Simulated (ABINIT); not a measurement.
Crystal: MnPt.

```
Pt Mn
1.0
     2.83000    0.00000    0.00000
     0.00000    2.83000    0.00000
     0.00000    0.00000    3.66000
Pt Mn
1 1
Direct
  0.50000 0.50000 0.50000
  0.00000 0.00000 0.00000
```

Base run:

```yaml
Program: ABINIT 10.8.3 (patched build)
Functional: PBEsol
Potentials_or_basis: JTH PAW PBE v2.0
Cutoff: 707 eV
k_mesh: 9 × 9 × 7
Occupations: fermi-dirac, width 0.05 eV
Spin: collinear spin, ferromagnetic start
Starting_moments: "[0.0, 4.0] μB"
```

Its results: band gap on the k mesh none (metal or under the smearing width); pressure -3.3 GPa; net moment 4.15 μB per cell; site moments Pt +0.35; Mn +3.61 μB.

Problem. The run is repeated on the same cell with these changes: potentials or basis from JTH PAW PBE v2.0 to PseudoDojo NC SR PBEsol v0.4 stringent; cutoff from 707 eV to 1769 eV; k mesh from 9 × 9 × 7 to 6 × 6 × 5; valence electrons from 25 to 33. What comes out?

Solution. Band gap on the k mesh none (metal or under the smearing width); pressure -5.6 GPa; net moment 4.11 μB per cell; site moments Pt +0.37; Mn +3.48 μB.

Caveats: some runs use coarse meshes; the PAW data sets were made with another functional, which shifts forces and pressure a little (some runs).

Of two timed runs behind this (PBEsol single point; inputs of 2 atoms), the shorter took 2.6 min of wall time and the longer 9.8 min, on one thread of Arm Neoverse N1 or Arm Neoverse V2. Launch command: `abinit run.abi > log 2>&1`. The hosts were shared with other jobs.
